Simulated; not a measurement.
## Li2CuO2 (Immm): energy against total spin moment

All numbers are calculated (PBE+U, U = 7.0 eV, J = 0.7 eV (Liechtenstein form) on Cu d, fully localised double counting, collinear spin, scalar-relativistic, 420 eV, PAW set soft_2, 8×8×8 mesh, Gaussian smearing of 0.05 eV) with a plane-wave PAW code.

```
Li Cu O
1.0
    -1.43011    1.82724    4.68870
     1.43011   -1.82724    4.68870
     1.43011    1.82724   -4.68870
Li Cu O
2 1 2
Direct
  0.78690 0.28690 0.50000
  0.21310 0.71310 0.50000
  0.50000 0.00000 0.50000
  0.35770 0.35770 0.00000
  0.64230 0.64230 0.00000
```

The structure is that of a cell as deposited in COD, unrelaxed.

Cell and atoms stay fixed. The reference is a free state that was started with parallel moments (start: natural orbitals of the symmetric run filled by rank) and keeps them. It has a gap of 1.07 eV and a whole-number cell moment of 1 μB, as a collinear insulator must have; cell moment 1.00 μB, site moments in spheres Cu 0.61; O 0.17 μB, shell filling Cu 5↑ 4↓(+1 partly), 9.37 e. A natural orbital (eigenvector of a shell's occupation matrix) is counted as filled above 0.75 (0.9 in a metal) and as partly filled from 0.35 up to that; ↑ and ↓ are the spin channels. The formal moment from which the starts were built is 1 μB a cell. The total moment M = N↑ − N↓ was then locked, each spin with its own Fermi level. Locks at 70 % of the formal moment or more started from the reference's natural orbitals, filled by rank with the formal electron count; the others from atoms with scaled moments, and the lock at zero from atoms without moments.

| M (μB/cell) | ΔE (meV/atom) | ΔE (eV/cell) | site moments (μB) | shell filling | E_F↑ − E_F↓ (eV) | flags |
| --- | --- | --- | --- | --- | --- | --- |
| 0.00 | 95.6 | 0.48 | under 0.05 | Cu 4↑(+1 partly) 4↓(+1 partly), 9.55 e | 0.00 | – |
| 1.00 | 0.0 | 0.00 | Cu 0.61; O 0.17 | Cu 5↑ 4↓(+1 partly), 9.37 e | – | – |
| 1.10 | 41.1 | 0.21 | Cu 0.63; O 0.20 | Cu 5↑ 4↓(+1 partly), 9.37 e | 4.38 | mesh too coarse for this metal |

ΔE counts from the reference.

**Question.** What does a lock at M = 0.75 μB give?

**Answer.** ΔE = 32.1 meV/atom (0.16 eV per cell), site moments Cu 0.49; O 0.12 μB, filling Cu 5↑ 4↓(+1 partly), 9.44 e.

Turning one electron's spin changes M by 2 μB. From the reference, going to 0.75 μB turns 0.12 electrons from spin up to down and costs 0.16 eV, or 1.28 eV per electron turned. In a gapped state the first turned electron must leave a filled band of one spin for an empty band of the other, so E(M) has a kink at the free moment. Where both spins are metallic, the slope dE/dM is half the difference of the two Fermi levels, -0.70 eV/μB at M = 0.75 μB. A straight line of that slope from the reference gives 0.70 × 0.25 = 0.176 eV, against 0.160 eV found, near that line and not at half of it as for a parabola: the mark of a kink.

At M = 0.00 μB the count of filled and partly filled orbitals of each spin differs from the reference's, which may be the change of moment itself or a change of state.

For M = 0.00 μB: The Hubbard term of the energy is 0.95 eV per cell in the reference and 1.20 eV in the locked state. Of the difference of 0.48 eV per cell, the Hubbard term gives 0.24 eV and all other terms 0.24 eV. The other terms are taken on each state's own density, so they aren't the result of a run without U.

Holding the site moments themselves (in spheres) instead: Cu3 0.58 μB lies at 0.6 meV/atom; Cu3 0.49 μB lies at 8.1 meV/atom.

In the reference the fixed cell carries a pressure of 3.9 GPa and forces up to 0.45 eV/Å; relaxing would change energies and could change the order of close states.

The points needn't share one orbital state, so they needn't lie on one smooth curve, and a lower state can't be excluded at any of them. For metallic states the mesh is coarse, so energy differences carry some meV/atom. The cell holds one Cu ion, so the antiparallel Cu order, through which DFT+U opens the gap of many cuprates, can't form in it. The value of U was drawn from a range and not derived for this compound; another value can change gaps, moments and the order of states. Where a metal has almost no states within the smearing of the Fermi level on this mesh, its moment and stress follow whole counts of k-points and would move on a finer mesh. A gap on the mesh alone may shrink between mesh points.

Run times: 11 timed runs behind this (inputs of 5 atoms) needed 3.2 to 14 s of wall time each (median 8.5 s), on 4 threads of Arm Neoverse V1. Launch command: `dft run input.yaml --threads 4 --pin off --max-ram 6144MiB --backend cpu --events-out ev --progress --plain --runs-dir out`. The hosts were shared, and the program was a development build.
